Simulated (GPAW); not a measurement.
# LuSe in GPAW: convergence with bands over the usual count

Input of the first run (bands over the usual count 0.72); the others differ in this setting and in those tied to it:

Contents of run.py:

```python
from ase.dft.bandgap import bandgap
from ase.io import read, write
from ase.units import GPa
from gpaw import GPAW, PW

atoms = read('LuSe.xyz')

calc = GPAW(mode=PW(800),
            xc='LDA',
            kpts={'size': (6, 6, 6), 'gamma': True},
            occupations={'name': 'fermi-dirac', 'width': 0.05},
            nbands=22,
            convergence={'density': 1e-05, 'energy': 1e-05},
            maxiter=100,
            txt='gpaw.txt')
atoms.calc = calc
energy = atoms.get_potential_energy()
forces = atoms.get_forces()
stress = atoms.get_stress()
calc.write('gs.gpw')
write('result.traj', atoms)
print(f'Energy: {energy:.6f} eV')
print('Forces (eV/A):')
print(forces.round(4))
print('Stress (GPa):', (stress / GPa).round(3))
print('Fermi level:', round(calc.get_fermi_level(), 4), 'eV')
print(f'Gap: {bandgap(calc)[0]:.4f} eV, direct: {bandgap(calc, direct=True)[0]:.4f} eV')
```

The input LuSe.xyz:

```xyz
2
Lattice="0.0000000000 2.7880000000 2.7880000000 2.7880000000 0.0000000000 2.7880000000 2.7880000000 2.7880000000 0.0000000000" Properties=species:S:1:pos:R:3 pbc="T T T"
Lu     0.0000000000      0.0000000000      0.0000000000
Se     2.7880000000      2.7880000000      2.7880000000
```

Potentials or basis: the program's PAW data sets (release 1.2.1) made for this functional, pw.

Launch:

```sh
$ OMP_NUM_THREADS=1 python run.py
```

Hardware: 1 thread of Arm Neoverse V2, on a shared host.

| bands over the usual count | energy less the tightest run, at zero smearing (meV/atom) | SCF cycles | CPU time (s) | peak memory (GiB) |
| --- | --- | --- | --- | --- |
| 0.72 | 0.00 | 10 | 17 | 0.19 |
| 0.8 | 0.00 | 10 | 19 | 0.2 |
| 0.9 | 0.00 | 10 | 20 | 0.2 |
| 1 | 0.00 | 10 | 21 | 0.2 |
| 1.3 | 0.00 | 10 | 28 | 0.2 |
| 1.7 | 0.00 | 10 | 37 | 0.21 |
| 2.5 | 0.00 | 15 | 80 | 0.22 |

Against the tightest run, the energy stays within 1 meV/atom from 0.72 on. The tightest run that finished is the yardstick and may itself not be fully converged.

Caveat, for the tightest run too: one-centre terms of the f shell are cut off. The run has no spin-orbit coupling, so splittings on Lu are missing.
